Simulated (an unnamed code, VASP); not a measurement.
Given: the input of a run of VASP 6.6.1 on HfO2.

INCAR

```
SYSTEM = HfO2
ALGO     = Normal         ! electronic algorithm
EDIFF    = 1E-7           ! SCF threshold, eV
EDIFFG   = -0.005         ! ionic threshold
ENCUT    = 600            ! plane-wave cutoff, eV
GGA      = RE             ! functional
IBRION   = 2              ! ionic algorithm
ISIF     = 3              ! what is computed and relaxed
ISMEAR   = -1             ! smearing method
LASPH    = .TRUE.         ! aspherical terms in the spheres
LCHARG   = .FALSE.        ! write CHGCAR
LREAL    = .FALSE.        ! projectors in reciprocal space
LWAVE    = .FALSE.        ! write WAVECAR
NELM     = 60             ! most SCF steps
NSW      = 40             ! ionic steps
PREC     = Accurate       ! precision mode
SIGMA    = 0.05           ! smearing width, eV
```

Contents of KPOINTS:

```
k-points
0
G
  6 6 8
  0 0 0
```

POSCAR

```
HfO2
1.0
    4.8135329900      0.0000000000      0.0000000000
    0.0000000000      4.8135329900      0.0000000000
    0.0000000000      0.0000000000      3.2054154100
Hf O
2 4
Direct
    0.5000000000      0.5000000000      0.5000000000
    0.0000000000      0.0000000000      0.0000000000
    0.8050448800      0.1949551200      0.5000000000
    0.6949551200      0.6949551200      0.0000000000
    0.3050448800      0.3050448800      0.0000000000
    0.1949551200      0.8050448800      0.5000000000
```

Potentials or basis: VASP PAW PBE potentials, release 64 (Hf_pv, O).

The run is started by

```console
$ cat potpaw_PBE.64/Hf_pv/POTCAR potpaw_PBE.64/O/POTCAR > POTCAR
$ mpirun -np 1 vasp_std > vasp.out
```

Q: Set up the same calculation for the unnamed code. Potentials there: unnamed-code PAW.

A: As run (the cutoff follows the program's own potentials):

The input input.yaml:

```yaml
crystal:
  lattice:
    - [4.81353299, 0.0, 0.0]
    - [0.0, 4.81353299, 0.0]
    - [0.0, 0.0, 3.20541541]
  atoms:
    - { symbol: Hf, position: [0.5, 0.5, 0.5] }
    - { symbol: Hf, position: [0.0, 0.0, 0.0] }
    - { symbol: O, position: [0.80504488, 0.19495512, 0.5] }
    - { symbol: O, position: [0.69495512, 0.69495512, 0.0] }
    - { symbol: O, position: [0.30504488, 0.30504488, 0.0] }
    - { symbol: O, position: [0.19495512, 0.80504488, 0.5] }
hamiltonian:
  xc: revpbe
  pseudopotentials: { kind: paw }
kpoints:
  mp_grid: { grid: [6, 6, 8] }
scf:
  occupations: { method: fermi_dirac, width: 0.05 }
output:
  forces: true
  stress: true
  eigenvalues: true
relax:
  f_tol: 0.01
  max_steps: 40
  cell: { stress_tol: 0.05 }
```

Potentials or basis: unnamed-code PAW.

The run is started by

```console
$ dft run input.yaml --threads 2 --pin off --max-ram 5632MiB --backend cpu --events-out ev --progress --plain --runs-dir out
```

Both were run:

|  | VASP | unnamed code | unnamed code less VASP |
| --- | --- | --- | --- |
| gap on the k mesh at the Fermi level, each at its own relaxed structure (eV) | 3.92 | 3.93 | +0.004 |
| relaxed volume (Å³/atom) | 12.87 | 13.05 | +0.180 |
| relaxed cell length with the largest relative difference (Å) | 4.885 | 4.908 | +0.0234 |
| energy change over the relaxation (meV/atom) | -12 | -23 | -11.0 |

The two sets of potentials don't hold the same shells in valence.

Caveats: spin-orbit coupling is left out, which moves the levels of the heavy elements; the PAW data sets were made with another functional, which shifts forces and pressure a little (VASP); the plane-wave basis is chosen anew once the cell has moved, so the energies of steps on either side of that aren't comparable (unnamed code); the pressure holds a Pulay correction of +0.6 GPa for the finite cutoff (unnamed code); the PAW data sets come from PBE, with cores solved anew for the run's functional, which leaves a small shift of forces and pressure (unnamed code). A k mesh can miss the band edges.

How long it took:

- unnamed code: 74 s of wall time on 2 threads of an Intel Xeon at 2.7 GHz, started by `dft run input.yaml --threads 2 --pin off --max-ram 5632MiB --backend cpu --events-out ev --progress --plain --runs-dir out`.

Each run was timed once on a shared host, so it is rough. The unnamed code's time covers its whole relaxation, of 8 steps. The unnamed code was a development build.
